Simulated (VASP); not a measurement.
# TlBr, self-consistent run: which settings are enough?

TlBr, Pm-3m (no. 221), 2 atoms in the cell. PBE, spin-orbit coupling; PAW potentials Tl_d, Br (PBE set). VASP 6.6.1.

Wanted: energy within 0.2 meV/atom; levels at the zone centre within 0.003 eV.

What the run is for: comparing ways to start.

Levels at the zone centre: counted from the valence top at that point.

POSCAR:
```
TlBr
1.0
    3.9800000000      0.0000000000      0.0000000000
    0.0000000000      3.9800000000      0.0000000000
    0.0000000000      0.0000000000      3.9800000000
Tl Br
1 1
Direct
    0.0000000000      0.0000000000      0.0000000000
    0.5000000000      0.5000000000      0.5000000000
```

## How the run starts

| How the run starts | Energy less reference (meV/atom) | Levels at the zone centre, largest deviation (eV) | Time (s) |
|---|---|---|---|
| from scratch: 13 SCF iterations | 0.00 | 0.0000 | 48 |
| density without spin-orbit coupling (CHGCAR): 12 + 9 SCF iterations (time of both runs) | 0.00 | 0.0010 | 52 |

Chosen: from scratch: 13 SCF iterations; no other choice that stays within half of the tolerance saves 30 % of the time.

The chosen settings are those of the reference run.

Values of the reference run: Levels at the zone centre: 0, 0, 0, 0, 6.992, 6.992 eV from the valence top at Gamma.

## The input

INCAR:
```
ALGO     = Normal         # electronic algorithm
EDIFF    = 1E-6           # SCF threshold, eV
EFERMI   = MIDGAP       
ENCUT    = 400            # plane-wave cutoff, eV
GGA      = PE             # functional
GGA_COMPAT= False        
ISIF     = 2              # what is computed and relaxed
ISMEAR   = 0              # smearing method
LASPH    = True           # aspherical terms in the spheres
LCHARG   = False          # write CHGCAR
LORBIT   = 11             # projections on sites
LREAL    = False          # projectors in reciprocal space
LSORBIT  = True           # spin-orbit coupling
LWAVE    = False          # write WAVECAR
MAGMOM   = 0 0 0 0 0 0    # initial moments
NELM     = 200            # most SCF steps
PREC     = Accurate       # precision mode
SIGMA    = 0.03           # smearing width, eV
```

KPOINTS:
```
k-points
0
Gamma
  6 6 6
```

Commands:
```
cat potpaw_PBE.64/Tl_d/POTCAR potpaw_PBE.64/Br/POTCAR > POTCAR
mpirun -np 1 vasp_ncl > vasp.out
```

The chosen input took VASP 6.6.1 48 s on 1 core (Intel Xeon Platinum 8375C @ 2.90GHz (Ice Lake)), a shared host.

## An input that fails: restart asked without its files

VASP's message: ERROR: charge density could not be read from file CHGCAR for ICHARG>10.

Changes against the starting input:
```
- NELM = 200
+ NELM = 60
+ ICHARG = 11
```
